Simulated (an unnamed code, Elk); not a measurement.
## Where the states of Pb lie

```yaml
crystal:
  lattice:
    - [0.00000, 3.43900, 3.43900]
    - [3.43900, 0.00000, 3.43900]
    - [3.43900, 3.43900, 0.00000]
  atoms:
    - { symbol: Pb, position: [0.00000, 0.00000, 0.00000] }
    - { symbol: Pb, position: [0.25000, 0.25000, 0.25000] }
```

Structure from Materials Project entry mp-1247117 (possibly hypothetical), not relaxed further.

Spin–orbit coupling is left out, though it moves levels of the heavy atoms by tenths of an eV or more.

These are results of DFT, PBE, all-electron APW+lo, Dirac cores, scalar-relativistic bands (Elk 11.2.3 with local patches), not measurements.

Sampling and basis: a Γ-centred 7×7×7 k mesh, Fermi–Dirac smearing of 0.0272 eV, R·Kmax = 8 on the mean sphere radius, lmax = 10, no spin polarisation; the unnamed code's LAPW agrees with Elk's plain run of this crystal in finding no gap (where the two part, Elk's levels and gaps are left out).

Problem. Which of the resolved shells contributes most within 0.3 eV of the Fermi level?

Solution. Pb p, with 42 % of all states there; Pb s follows with 5 %.

Problem. Tabulate the density of states.

Solution. States per eV and cell, averaged over 0.6 eV, from -11.3 to 6.4 eV, with energies (bin centres) from the Fermi level; empty bins are left out. The partial columns, the largest 5 alone, are parts inside the muffin-tin spheres by angular momentum, or the part between the spheres (interstitial), summed over atoms of an element.
| E (eV) | total | interstitial | Pb p | Pb s | Pb d | Pb f |
| --- | --- | --- | --- | --- | --- | --- |
| -11.1 | 0.11 | 0.04 | 0.00 | 0.07 | 0.00 | 0.00 |
| -10.5 | 0.54 | 0.20 | 0.01 | 0.33 | 0.00 | 0.00 |
| -10.0 | 1.11 | 0.39 | 0.02 | 0.69 | 0.01 | 0.00 |
| -9.4 | 1.26 | 0.42 | 0.03 | 0.78 | 0.02 | 0.00 |
| -8.8 | 0.43 | 0.14 | 0.01 | 0.27 | 0.01 | 0.00 |
| -8.2 | 0.29 | 0.09 | 0.01 | 0.18 | 0.00 | 0.00 |
| -7.6 | 0.99 | 0.30 | 0.05 | 0.62 | 0.02 | 0.00 |
| -7.1 | 1.00 | 0.30 | 0.06 | 0.62 | 0.02 | 0.00 |
| -6.5 | 0.55 | 0.15 | 0.04 | 0.35 | 0.01 | 0.00 |
| -5.9 | 0.32 | 0.08 | 0.02 | 0.21 | 0.00 | 0.00 |
| -5.3 | 0.19 | 0.05 | 0.01 | 0.13 | 0.00 | 0.00 |
| -4.8 | 0.10 | 0.02 | 0.00 | 0.07 | 0.00 | 0.00 |
| -4.2 | 0.02 | 0.00 | 0.00 | 0.01 | 0.00 | 0.00 |
| -3.0 | 0.19 | 0.12 | 0.07 | 0.00 | 0.00 | 0.00 |
| -2.4 | 1.57 | 0.96 | 0.57 | 0.02 | 0.01 | 0.00 |
| -1.9 | 1.97 | 1.15 | 0.76 | 0.04 | 0.02 | 0.00 |
| -1.3 | 1.81 | 1.00 | 0.75 | 0.03 | 0.03 | 0.00 |
| -0.7 | 1.07 | 0.56 | 0.47 | 0.01 | 0.02 | 0.00 |
| -0.1 | 0.45 | 0.23 | 0.20 | 0.01 | 0.01 | 0.00 |
| 0.5 | 0.78 | 0.39 | 0.29 | 0.08 | 0.02 | 0.00 |
| 1.0 | 1.67 | 0.92 | 0.51 | 0.19 | 0.04 | 0.01 |
| 1.6 | 1.17 | 0.67 | 0.33 | 0.13 | 0.03 | 0.01 |
| 2.2 | 0.84 | 0.51 | 0.23 | 0.06 | 0.03 | 0.01 |
| 2.8 | 1.30 | 0.79 | 0.37 | 0.07 | 0.06 | 0.01 |
| 3.3 | 1.51 | 0.91 | 0.46 | 0.06 | 0.07 | 0.01 |
| 3.9 | 1.40 | 0.86 | 0.43 | 0.02 | 0.08 | 0.01 |
| 4.5 | 1.99 | 1.26 | 0.56 | 0.04 | 0.11 | 0.02 |
| 5.1 | 1.89 | 1.14 | 0.60 | 0.04 | 0.09 | 0.02 |
| 5.7 | 1.08 | 0.65 | 0.34 | 0.02 | 0.05 | 0.02 |
| 6.2 | 0.82 | 0.55 | 0.19 | 0.03 | 0.04 | 0.01 |

Wall time of the runs with 2 atoms in the input: unnamed code, 49 s on one thread of Arm Neoverse V1. The hosts were shared with other jobs. The unnamed code was a development build.
